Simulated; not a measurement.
The system is NaBi.

```
CELL_PARAMETERS angstrom
3.40520 0.00000 0.00000
0.00000 3.40520 0.00000
0.00000 0.00000 4.86714
ATOMIC_POSITIONS crystal
Bi 0.00000 0.00000 0.00000
Na 0.50000 0.50000 0.50000
```

The cell is a database's computed one.

Program: an electronic-structure code. Alike in all runs: potentials or basis built-in PAW; cell as given. Hardware: 2 threads of Intel(R) Xeon(R) Processor @ 2.50GHz (Skylake/Cascade Lake), with other jobs on the host.

Task: Order these runs on this cell by their wall time, lowest first.
A. task band structure; level r2SCAN; spin SOC, no magnetisation; k mesh 6 × 6 × 5; cutoff (eV) 500; smearing fermi-dirac 0.05 eV; points for each segment of the path 14
B. task band structure; level r2SCAN; spin off; k mesh 8 × 8 × 6; cutoff (eV) 500; smearing fermi-dirac 0.05 eV; points for each segment of the path 14
C. task single point; level PBE; spin off; k mesh 8 × 8 × 6; cutoff (eV) 420; smearing gaussian 0.022 eV
D. task band structure; level BLYP; spin off; k mesh 8 × 8 × 6; cutoff (eV) 420; smearing fermi-dirac 0.05 eV; points for each segment of the path 14
E. task band structure; level PBEsol; spin SOC, no magnetisation; k mesh 6 × 6 × 5; cutoff (eV) 420; smearing fermi-dirac 0.05 eV; points for each segment of the path 14

Result: C (2.9 s), D (6 s), B (14 s), E (32 s), A (67 s).
